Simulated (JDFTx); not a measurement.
# Nb3Au (Pm-3n) in JDFTx: reference runs

How does Nb3Au come out in PBE? The cell is run as given.

Program: JDFTx 1.7.0 (patched build). These are calculated values, not measurements. Logs are shortened: lines on timing, memory, paths and dates and some standing lists are left out, and cuts for length are marked. The log counts tension as positive stress, the text compression.

### 1 The structure

The structure is cubic, space group Pm-3n (No. 223). Conventional cell: a = 5.215 Å, b = 5.215 Å, c = 5.215 Å, α = 90.00°, β = 90.00°, γ = 90.00°. Around Au (site symmetry m-3) lie 12 Nb at 2.92 Å. Nb (site symmetry -4m2) is surrounded by 2 Nb at 2.61 Å and 4 Au at 2.92 Å.

### 2 Single point, PBE

Nb3Au.in reads:

```
lattice \
    9.8549217399     0.0000000000     0.0000000000 \
    0.0000000000     9.8549217399     0.0000000000 \
    0.0000000000     0.0000000000     9.8549217399
coords-type Lattice
ion Au     0.5000000000     0.5000000000     0.5000000000 1
ion Au     0.0000000000     0.0000000000     0.0000000000 1
ion Nb     0.0000000000     0.5000000000     0.2500000000 1
ion Nb     0.0000000000     0.5000000000     0.7500000000 1
ion Nb     0.5000000000     0.2500000000     0.0000000000 1
ion Nb     0.7500000000     0.0000000000     0.5000000000 1
ion Nb     0.5000000000     0.7500000000     0.0000000000 1
ion Nb     0.2500000000     0.0000000000     0.5000000000 1

ion-species pseudo/Au.upf
ion-species pseudo/Nb.upf
elec-cutoff 41 328
elec-ex-corr gga-PBE
kpoint-folding 5 5 5
elec-smearing Fermi 0.0018374661
elec-n-bands 71
electronic-SCF nIterations 100 energyDiffThreshold 1e-09
electronic-minimize nIterations 30 energyDiffThreshold 1e-7
converge-empty-states yes
forces-output-coords Cartesian

dump-name run.$VAR
dump End Ecomponents EigStats BandEigs Kpoints Forces Stress
```

Potentials or basis: PseudoDojo-SR-PBE-0.5-standard with smoothed tails.

Launch:

```sh
$ jdftx -c 1 -i Nb3Au.in -o Nb3Au.out
```

Log:

```text
*************** JDFTx 1.7.0 (patched build) ***************

Input parsed successfully to the following command list (including defaults):
[... the input with its defaults ...]

---------- Setting up symmetries ----------

Found 48 point-group symmetries of the bravais lattice
Found 48 space-group symmetries with basis
Applied RMS atom displacement 0 bohrs to make symmetries exact.

---------- Initializing the Grid ----------
R =
[      9.85492            0            0  ]
[            0      9.85492            0  ]
[            0            0      9.85492  ]
unit cell volume = 957.105
G =
[   0.637568          0          0  ]
[          0   0.637568          0  ]
[          0          0   0.637568  ]
Minimum fftbox size, Smin = [  84  84  84  ]
Chosen fftbox size, S = [  84  84  84  ]

---------- Initializing tighter grid for wavefunction operations ----------
R =
[      9.85492            0            0  ]
[            0      9.85492            0  ]
[            0            0      9.85492  ]
unit cell volume = 957.105
G =
[   0.637568          0          0  ]
[          0   0.637568          0  ]
[          0          0   0.637568  ]
Minimum fftbox size, Smin = [  60  60  60  ]
Chosen fftbox size, S = [  60  60  60  ]

---------- Exchange Correlation functional ----------
Initalized PBE GGA exchange.
Initalized PBE GGA correlation.

---------- Setting up pseudopotentials ----------
Width of ionic core gaussian charges (only for fluid interactions / plotting) set to 0

Reading pseudopotential file 'pseudo/Au.upf':
  'Au' pseudopotential, 'PBE' functional
  Generated using ONCVPSP code by D. R. Hamann
  19 valence electrons, 4 orbitals, 7 projectors, 1001 radial grid points, with lMax = 3
    5S    l: 0   occupation:  2.0   eigenvalue: -3.982491
    5P    l: 1   occupation:  6.0   eigenvalue: -2.196962
    5D    l: 2   occupation: 10.0   eigenvalue: -0.252734
    6S    l: 0   occupation:  1.0   eigenvalue: -0.211760
  Core radius for overlap checks: 1.57 bohrs.

Reading pseudopotential file 'pseudo/Nb.upf':
  'Nb' pseudopotential, 'PBE' functional
  Generated using ONCVPSP code by D. R. Hamann
  13 valence electrons, 4 orbitals, 6 projectors, 1001 radial grid points, with lMax = 2
    4S    l: 0   occupation:  2.0   eigenvalue: -2.145937
    4P    l: 1   occupation:  6.0   eigenvalue: -1.268628
    4D    l: 2   occupation:  4.0   eigenvalue: -0.111731
    5S    l: 0   occupation:  1.0   eigenvalue: -0.146340
  Core radius for overlap checks: 1.37 bohrs.

Initialized 2 species with 8 total atoms.

Folded 1 k-points by 5x5x5 to 125 k-points.

---------- Setting up k-points, bands, fillings ----------
Reduced to 10 k-points under symmetry.
Computing the number of bands and number of electrons
Calculating initial fillings.
nElectrons: 116.000000   nBands: 71   nStates: 10

----- Setting up reduced wavefunction bases (one per k-point) -----
average nbasis = 11996.248 , ideal nbasis = 12001.328

---------- Setting up ewald sum ----------
Optimum gaussian width for ewald sums = 2.780022 bohr.
Real space sum over 729 unit cells with max indices [  4  4  4  ]
Reciprocal space sum over 3375 terms with max indices [  7  7  7  ]

---------- Allocating electronic variables ----------
Initializing wave functions:  linear combination of atomic orbitals
Au pseudo-atom occupations:   s ( 2 1 )  p ( 6 )  d ( 10 )
Nb pseudo-atom occupations:   s ( 2 2 )  p ( 6 )  d ( 3 )
	FillingsUpdate:  mu: +0.905085728  nElectrons: 116.000000
LCAOMinimize: Iter:   0  F: -615.5982121514238088  |grad|_K:  4.160e-02  alpha:  1.000e+00
	FillingsUpdate:  mu: +0.749988246  nElectrons: 116.000000
LCAOMinimize: Iter:   1  F: -619.5768285977432015  |grad|_K:  3.980e-03  alpha:  5.144e-01  linmin:  7.483e-02  cgtest: -6.127e+00
LCAOMinimize: 	Bad step direction: g.d > 0.
[... 43 lines of inner loops ...]
LCAOMinimize: Iter:  16  F: -620.1550264259744836  |grad|_K:  3.874e-07  alpha:  8.076e-01  linmin: -8.374e-05  cgtest: -4.265e-03
	FillingsUpdate:  mu: +0.733976153  nElectrons: 116.000000
LCAOMinimize: Iter:  17  F: -620.1550264291777239  |grad|_K:  2.235e-08  alpha:  6.493e-01  linmin: -2.151e-03  cgtest:  9.242e-03
LCAOMinimize: Converged (|Delta F|<1.000000e-06 for 2 iters).

-------- Electronic minimization -----------
Will mix electronic density at each iteration.
	FillingsUpdate:  mu: +0.733976153  nElectrons: 116.000000
	FillingsUpdate:  mu: +0.721837592  nElectrons: 116.000000
SCF: Cycle:  0   F: -620.470152411315553   dF: -3.151e-01   |Residual|: 1.879e-01   |deigs|: 8.273e-03
	FillingsUpdate:  mu: +0.710401771  nElectrons: 116.000000
SCF: Cycle:  1   F: -620.506796997515380   dF: -3.664e-02   |Residual|: 1.022e-01   |deigs|: 1.659e-02
	FillingsUpdate:  mu: +0.702022614  nElectrons: 116.000000
SCF: Cycle:  2   F: -620.514112434536742   dF: -7.315e-03   |Residual|: 3.123e-02   |deigs|: 1.292e-02
	FillingsUpdate:  mu: +0.703352168  nElectrons: 116.000000
SCF: Cycle:  3   F: -620.514701431312346   dF: -5.890e-04   |Residual|: 1.460e-02   |deigs|: 2.898e-03
	FillingsUpdate:  mu: +0.703669309  nElectrons: 116.000000
SCF: Cycle:  4   F: -620.514757330002453   dF: -5.590e-05   |Residual|: 5.110e-03   |deigs|: 8.501e-04
	FillingsUpdate:  mu: +0.703115430  nElectrons: 116.000000
SCF: Cycle:  5   F: -620.514803834900363   dF: -4.650e-05   |Residual|: 1.666e-03   |deigs|: 8.545e-04
	FillingsUpdate:  mu: +0.703268775  nElectrons: 116.000000
SCF: Cycle:  6   F: -620.514810583969506   dF: -6.749e-06   |Residual|: 6.471e-04   |deigs|: 2.251e-04
	FillingsUpdate:  mu: +0.703225716  nElectrons: 116.000000
SCF: Cycle:  7   F: -620.514813470865988   dF: -2.887e-06   |Residual|: 1.221e-04   |deigs|: 6.444e-05
	FillingsUpdate:  mu: +0.703229230  nElectrons: 116.000000
SCF: Cycle:  8   F: -620.514815314449493   dF: -1.844e-06   |Residual|: 7.077e-05   |deigs|: 1.858e-05
	FillingsUpdate:  mu: +0.703227570  nElectrons: 116.000000
SCF: Cycle:  9   F: -620.514816232106227   dF: -9.177e-07   |Residual|: 7.330e-05   |deigs|: 8.718e-06
	FillingsUpdate:  mu: +0.703230991  nElectrons: 116.000000
SCF: Cycle: 10   F: -620.514816906090232   dF: -6.740e-07   |Residual|: 3.347e-05   |deigs|: 2.109e-05
	FillingsUpdate:  mu: +0.703233489  nElectrons: 116.000000
SCF: Cycle: 11   F: -620.514817169695675   dF: -2.636e-07   |Residual|: 2.397e-05   |deigs|: 1.159e-05
	FillingsUpdate:  mu: +0.703233290  nElectrons: 116.000000
SCF: Cycle: 12   F: -620.514817473137214   dF: -3.034e-07   |Residual|: 1.468e-05   |deigs|: 1.579e-05
	FillingsUpdate:  mu: +0.703233256  nElectrons: 116.000000
SCF: Cycle: 13   F: -620.514817580316958   dF: -1.072e-07   |Residual|: 2.431e-05   |deigs|: 7.760e-06
	FillingsUpdate:  mu: +0.703233230  nElectrons: 116.000000
SCF: Cycle: 14   F: -620.514817656356627   dF: -7.604e-08   |Residual|: 3.213e-05   |deigs|: 5.068e-06
	FillingsUpdate:  mu: +0.703233519  nElectrons: 116.000000
SCF: Cycle: 15   F: -620.514817712042259   dF: -5.569e-08   |Residual|: 2.108e-05   |deigs|: 1.072e-05
	FillingsUpdate:  mu: +0.703233325  nElectrons: 116.000000
SCF: Cycle: 16   F: -620.514817730609138   dF: -1.857e-08   |Residual|: 2.482e-05   |deigs|: 5.725e-06
	FillingsUpdate:  mu: +0.703233206  nElectrons: 116.000000
SCF: Cycle: 17   F: -620.514817751216128   dF: -2.061e-08   |Residual|: 2.379e-05   |deigs|: 8.070e-06
	FillingsUpdate:  mu: +0.703233422  nElectrons: 116.000000
SCF: Cycle: 18   F: -620.514817760615983   dF: -9.400e-09   |Residual|: 3.563e-05   |deigs|: 8.841e-06
	FillingsUpdate:  mu: +0.703233397  nElectrons: 116.000000
SCF: Cycle: 19   F: -620.514817766698116   dF: -6.082e-09   |Residual|: 2.257e-05   |deigs|: 8.301e-06
	FillingsUpdate:  mu: +0.703233360  nElectrons: 116.000000
SCF: Cycle: 20   F: -620.514817768303715   dF: -1.606e-09   |Residual|: 1.872e-05   |deigs|: 3.416e-06
	FillingsUpdate:  mu: +0.703233206  nElectrons: 116.000000
SCF: Cycle: 21   F: -620.514817769485830   dF: -1.182e-09   |Residual|: 1.182e-05   |deigs|: 6.606e-06
	FillingsUpdate:  mu: +0.703233234  nElectrons: 116.000000
SCF: Cycle: 22   F: -620.514817770156355   dF: -6.705e-10   |Residual|: 1.253e-05   |deigs|: 5.657e-06
	FillingsUpdate:  mu: +0.703233023  nElectrons: 116.000000
SCF: Cycle: 23   F: -620.514817770549257   dF: -3.929e-10   |Residual|: 2.995e-06   |deigs|: 5.043e-06
SCF: Converged (|Delta E|<1.000000e-09 for 2 iters).

Setting wave functions to eigenvectors of Hamiltonian
Converging empty states (this may take a while):
EmptyStates: None of the convergence criteria satisfied.
|deigs|: 5.328e-04

# Stress tensor in Cartesian coordinates [Eh/a0^3]:
[ -8.92904e-05            0            0  ]
[            0 -8.92904e-05            0  ]
[            0            0 -8.92904e-05  ]

# Ionic positions in lattice coordinates:
ion Au   0.500000000000000   0.500000000000000   0.500000000000000 1
ion Au   0.000000000000000   0.000000000000000   0.000000000000000 1
ion Nb   0.000000000000000   0.500000000000000   0.250000000000000 1
ion Nb   0.000000000000000   0.500000000000000   0.750000000000000 1
ion Nb   0.500000000000000   0.250000000000000   0.000000000000000 1
ion Nb   0.750000000000000   0.000000000000000   0.500000000000000 1
ion Nb   0.500000000000000   0.750000000000000   0.000000000000000 1
ion Nb   0.250000000000000   0.000000000000000   0.500000000000000 1

# Forces in Cartesian coordinates:
force Au  -0.000000000000000  -0.000000000000000  -0.000000000000000 1
force Au   0.000000000000000  -0.000000000000000  -0.000000000000000 1
force Nb   0.000000000000000   0.000000000000000  -0.000000000000000 1
force Nb  -0.000000000000000   0.000000000000000  -0.000000000000000 1
force Nb  -0.000000000000000  -0.000000000000000   0.000000000000000 1
force Nb  -0.000000000000000  -0.000000000000000   0.000000000000000 1
force Nb  -0.000000000000000   0.000000000000000  -0.000000000000000 1
force Nb  -0.000000000000000  -0.000000000000000  -0.000000000000000 1

# Energy components:
   Eewald =     -499.8596348732666570
       EH =      105.2486651902617183
     Eloc =     -390.1998965696285495
      Enl =       51.6913128364148378
      Exc =     -130.4695742787708355
 Exc_core =       49.6309306519011315
       KE =      193.4481668759304966
-------------------------------------
     Etot =     -620.5100301671579928
       TS =        0.0047876033912326
-------------------------------------
        F =     -620.5148177705492571

IonicMinimize: Iter:   0  F: -620.514817770549257  |grad|_K:  4.690e-35
IonicMinimize: Converged (|grad|_K<1.000000e-04).

#--- Lowdin population analysis ---
# oxidation-state Au +0.667 +0.667
# oxidation-state Nb -0.095 -0.095 -0.095 -0.095 -0.095 -0.095

Dumping 'run.eigStats' ...
	eMin: -3.218141 at state 3 ( [ +0.000000 +0.200000 +0.200000 ] spin 0 )
	HOMO: +0.703008 at state 7 ( [ +0.200000 +0.200000 +0.400000 ] spin 0 )
	mu  : +0.703233
	LUMO: +0.703295 at state 8 ( [ +0.200000 +0.400000 +0.400000 ] spin 0 )
	eMax: +0.853531 at state 0 ( [ +0.000000 +0.000000 +0.000000 ] spin 0 )
	HOMO-LUMO gap: +0.000287
	Optical gap  : +0.002568 at state 5 ( [ +0.000000 +0.400000 +0.400000 ] spin 0 )
WARNING: the last solve of the electrons (or of bands or displaced states from it) ended unconverged.
Done!
```

Run time: 14 min. Hardware: 1 thread of Arm Neoverse V1, shared host; peak memory 0.57 GiB.

Results:

| Property | Result |
| --- | --- |
| Free energy | -16885.0684 eV |
| Pressure | 2.6 GPa |
| Band gap on the k mesh | none (metal or under the smearing width) |

Levels at points of the mesh, in eV from the Fermi level:
| k point | band 54 | band 55 | band 56 | band 57 | band 58 | band 59 | band 60 | band 61 | band 62 | band 63 |
| --- | --- | --- | --- | --- | --- | --- | --- | --- | --- | --- |
| (0.00, 0.00, 0.00) | -1.66 | -1.15 | -1.15 | -1.15 | 0.07 | 0.07 | 0.21 | 0.21 | 0.21 | 2.28 |

Caveat: the empty levels aren't tightly converged. Spin-orbit coupling is left out, which matters for the levels of Au.
